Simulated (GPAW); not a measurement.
Crystal: BeTe.

```
CELL_PARAMETERS angstrom
0.00000 2.77000 2.77000
2.77000 0.00000 2.77000
2.77000 2.77000 0.00000
ATOMIC_POSITIONS crystal
Te 0.75000 0.75000 0.75000
Be 0.00000 0.00000 0.00000
```

- Program: GPAW 26.7.0
- Task: relaxation of cell and atoms
- Functional: BLYP
- Potentials or basis: PAW data sets generated in the run's folder for this functional
- Cutoff: 800 eV
- Basis: pw
- k mesh: 8 × 8 × 8
- Occupations: fermi-dirac, width 0.05 eV
- Spin: no spin polarisation

At the start: pressure 6.9 GPa; volume 21.25 Å³/atom.

Q: How do energy, volume and symmetry change on relaxing?

A: Over 4 steps the energy falls by 48.1 meV/atom and the volume is 23.67 Å³/atom (+11.4 %); space group F-43m (No. 216, to 0.05 Å).

The path:
| step | energy change (eV) | largest force (eV/Å) | pressure (GPa) | volume (Å³) |
| --- | --- | --- | --- | --- |
| 1 | 0.0000 | 0.0000 | 6.93 | 42.51 |
| 2 | -0.0326 | 0.0000 | 5.45 | 43.35 |
| 3 | -0.0957 | 0.0000 | 0.46 | 46.96 |
| 4 | -0.0963 | 0.0000 | 0.04 | 47.34 |

Final structure:
```yaml
crystal:
  lattice:
    - [0.00000, 2.87132, 2.87132]
    - [2.87132, 0.00000, 2.87132]
    - [2.87132, 2.87132, 0.00000]
  atoms:
    - { symbol: Te, position: [0.75000, 0.75000, 0.75000] }
    - { symbol: Be, position: [0.00000, 0.00000, 0.00000] }
```

Caveat: the real-space grid changes only in steps as the cell moves; the volume moved by +11 % from the deposited cell, more than functionals usually miss.

Timing: the BLYP cell relaxation behind this (2 atoms in its input) took 2.3 min on one thread of AMD EPYC 7571. The host was shared with other jobs.
